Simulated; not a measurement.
Runs of the program on FeI2. It takes space group P-3m1 (No. 164, trigonal). Conventional cell: a = 4.040 Å, b = 4.040 Å, c = 6.750 Å, α = 90.00°, β = 90.00°, γ = 120.00°. Around I (site symmetry 3m) lie 3 Fe at 2.88 Å. Fe (site symmetry -3m) has 6 I at 2.88 Å as nearest neighbours.

```csv
task,level,cell,smearing,gap on the mesh (eV),pressure (GPa),moment (μB),relaxed volume (Å³/atom),largest force (eV/Å)
relaxation of cell and atoms,BLYP,relaxed,fermi-dirac 0.05 eV,none,0.0,4.00,48.72,-
relaxation of cell and atoms,PBE,relaxed,fermi-dirac 0.05 eV,none,0.0,4.00,(b),0.01
relaxation of cell and atoms,PBEsol,relaxed,fermi-dirac 0.05 eV,none,0.0,4.00,(a),-
single point,PBE,as given,gaussian 0.012 eV,none,-1.2,4.00,-,0.59
```

Alike in all rows: potentials or basis built-in PAW; spin collinear, ferromagnetic start; k mesh 8 × 8 × 4; cutoff (eV) 420.

**Question.** Fill in the values left out.

**Answer.** (a) 30.15; (b) 36.31.

Caveats: semilocal functionals often make such compounds metallic where correlation or magnetic order opens a gap, which also shifts bond lengths; the plane-wave basis is chosen anew once the cell has moved, so the energies of steps on either side of that aren't comparable (some runs); this functional lacks dispersion, which binds the layers, so the pressure and a relaxed spacing across them are unreliable (some runs); the PAW data sets come from PBE, with cores solved anew for the run's functional, which leaves a small shift of forces and pressure (some runs); the volume moved by over 15 % (some runs); this functional lacks dispersion, which binds the layers, so the pressure and a relaxed spacing across them are unreliable, and here the layers came unbound (some runs); the volume moved by +53 % from the deposited cell, more than functionals usually miss (some runs).

A k mesh can miss the band edges, and the runs leave out spin-orbit coupling on I.

A gap of «none» marks a metal or a gap under the smearing width.

Wall-clock times with 3 atoms in the input: PBE single point, 10 s; PBEsol cell relaxation, 56 s; PBE cell relaxation, 87 s; BLYP cell relaxation, 3.7 min. They ran on 2 threads of Arm Neoverse V2. Launch command: `dft run input.yaml --threads 2 --pin off --max-ram 5632MiB --backend cpu --events-out ev --progress --plain --runs-dir out`. Each time covers all that its run computed. The hosts were shared, so the times are rough. The program was a development build.
